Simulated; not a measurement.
Crystal: BiClO.

```
Bi Cl O
1.0
     3.88551    0.00000    0.00000
     0.00000    3.88551    0.00000
     0.00000    0.00000    7.34890
Bi Cl O
2 2 2
Direct
  0.00000 0.50000 0.67096
  0.50000 0.00000 0.32904
  0.50000 0.00000 0.85280
  0.00000 0.50000 0.14720
  0.50000 0.50000 0.50000
  0.00000 0.00000 0.50000
```

```yaml
Program: an electronic-structure code
Task: relaxation of cell and atoms
Functional: LDA
Potentials_or_basis: built-in PAW
Cutoff: "420 eV (not typed: the program's choice for these potentials)"
k_mesh: 7 × 7 × 4
Occupations: fermi-dirac, width 0.05 eV
Spin: no spin polarisation
```

At the start: volume 18.49 Å³/atom.

Question: Where does the relaxation end?

Answer: It ends after 8 steps and the volume is 17.72 Å³/atom (-4.2 %); space group P4/nmm (No. 129, to 0.05 Å).

Step by step:
```csv
step,energy change (eV),largest force (eV/Å),volume (Å³)
1,0.0000,0.1200,110.95
2,-0.0302,0.1898,104.81
3,-0.0458,0.0548,107.07
4,-0.0470,0.0126,106.85
5,-0.0481,0.0061,106.51
6,-0.0405,0.0061,106.51
7,-0.0410,0.0033,106.30
8,-0.0406,0.0033,106.30
```

Final structure:
```xyz
6
Lattice="3.8514 0.0000 0.0000 0.0000 3.8514 0.0000 0.0000 0.0000 7.1662" Properties=species:S:1:pos:R:3 pbc="T T T"
Bi    0.0000    1.9257    4.8352
Bi    1.9257    0.0000    2.3310
Cl    1.9257    0.0000    6.1276
Cl    0.0000    1.9257    1.0385
O     1.9257    1.9257    3.5831
O     0.0000    0.0000    3.5831
```

The cell as given is a measured one (18.49 Å³/atom); LDA puts the equilibrium volume -4.2 % from it, thermal expansion not counted.

Caveat: the plane-wave basis is chosen anew once the cell has moved, so the energies of steps on either side of that aren't comparable; the pressure holds a Pulay correction of +0.3 GPa for the finite cutoff; the PAW data sets come from PBE, with cores solved anew for the run's functional, which leaves a small shift of forces and pressure.

Cost: the LDA cell relaxation behind this (6 atoms in its input) took 16 s of wall time on 2 threads of Intel Xeon 6975P-C (Granite Rapids), with a peak memory of 0.49 GiB. Command: `dft run input.yaml --threads 2 --pin off --max-ram 5632MiB --backend cpu --events-out ev --progress --plain --runs-dir out`. The host was shared, and the program was a development build.
